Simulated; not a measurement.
Runs of the program on MoS2. It takes space group P6_3/mmc (No. 194, hexagonal). The conventional cell has a = 3.169 Å, b = 3.169 Å, c = 12.324 Å, α = 90.00°, β = 90.00°, γ = 120.00°. Around Mo (site symmetry -6m2) lie 6 S at 2.41 Å. S (site symmetry 3m) has 3 Mo at 2.41 Å as nearest neighbours.

```csv
task,level,potentials or basis,k mesh,cutoff (eV),smearing,basis error allowed,gap on the mesh (eV),pressure (GPa),largest force (eV/Å)
band structure,PBEsol,"all-electron LAPW, scalar-relativistic",10 × 10 × 3,241,fermi-dirac 0.05 eV,0.002 eV/atom,0.88,-2.9,0.31
single point,PBEsol,"all-electron LAPW, scalar-relativistic",10 × 10 × 3,261,fermi-dirac 0.05 eV,0.001 eV/atom,0.89,-2.9,0.31
phonons,PBEsol,"all-electron LAPW, scalar-relativistic",10 × 10 × 3,258,fermi-dirac 0.05 eV,0.002 eV/atom,0.89,-,0.31
dielectric tensor,PBEsol,all-electron PAW datasets made for the crystal,10 × 10 × 3,310,fixed,-,0.89,-,-
band structure,r2SCAN,"all-electron LAPW, scalar-relativistic",10 × 10 × 3,241,fermi-dirac 0.05 eV,0.002 eV/atom,1.03,0.8,(b)
band structure,PBE,"all-electron LAPW, scalar-relativistic",10 × 10 × 3,241,fermi-dirac 0.05 eV,0.002 eV/atom,0.93,(a),0.06
band structure,LDA,"all-electron LAPW, scalar-relativistic",10 × 10 × 3,241,fermi-dirac 0.05 eV,0.002 eV/atom,0.85,-5.6,0.48
single point,PBEsol,"all-electron LAPW, scalar-relativistic",6 × 6 × 2,241,fermi-dirac 0.03 eV,0.002 eV/atom,0.85,-2.9,0.31
```

Alike in all rows: no spin polarisation; cell as given.

Q: Estimate the missing entries.

A: (a) 2.0; (b) 0.24.

Caveats: this functional lacks dispersion, which binds the layers, so the pressure and a relaxed spacing across them are unreliable (some runs); an odd mesh through Γ misses points on the zone boundary, where band edges often lie (some runs).

A k mesh can miss the band edges, and the runs leave out spin-orbit coupling on Mo.

Not every run made on this cell is shown here.

Run times: 8 timed runs behind this took 15 s to 9.9 min of wall time each (median 23 s), on 4 threads of AMD EPYC (Zen 3) or Intel Xeon Platinum 8259CL (Skylake/Cascade Lake). For example: PBE band structure (6 atoms), 18 s; PBEsol single point (2 runs, 6 atoms), 15 to 25 s each; PBEsol band structure (6 atoms), 22 s; LDA band structure (6 atoms), 22 s; r2SCAN band structure (6 atoms), 24 s; PBEsol phonon run, 9.9 min. Each time covers all that its run computed. The hosts were shared, so the times are rough. The program was a development build.
